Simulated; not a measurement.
The system is Cu3N.

```
CELL_PARAMETERS angstrom
3.80700 0.00000 0.00000
0.00000 3.80700 0.00000
0.00000 0.00000 3.80700
ATOMIC_POSITIONS crystal
Cu 0.00000 0.00000 0.50000
Cu 0.00000 0.50000 0.00000
Cu 0.50000 0.00000 0.00000
N 0.00000 0.00000 0.00000
```

Base run:

| Property | Result |
| --- | --- |
| Program | unnamed code |
| Functional | B3LYP5 |
| Potentials or basis | built-in PAW |
| Cutoff | 420 eV (not typed: the program's choice for these potentials) |
| k mesh | 4 × 4 × 4 |
| Occupations | fermi-dirac, width 0.05 eV |
| Spin | no spin polarisation |

Its results: band gap on the k mesh 1.54 eV, indirect (least direct gap 2.22 eV); pressure 6.3 GPa.

Problem. The run is repeated on the same cell with these changes: functional from B3LYP5 to HSEsol. What comes out?

Solution. Band gap on the k mesh 0.91 eV, indirect (least direct gap 1.63 eV); pressure -2.7 GPa.

Caveats: the PAW data sets come from PBE, with cores solved anew for the run's functional, which leaves a small shift of forces and pressure; the thresholds are loose for stress.

Wall times with 4 atoms in the input: B3LYP5 band structure, 78 s on 2 threads of Intel Xeon Platinum 8581C (Emerald Rapids); HSEsol band structure, 2 min on 2 threads of AMD EPYC 7B13 (Zen 3). The times give a sense of scale, and aren't a controlled comparison. The hosts were shared, so the times are rough. The program was a development build.
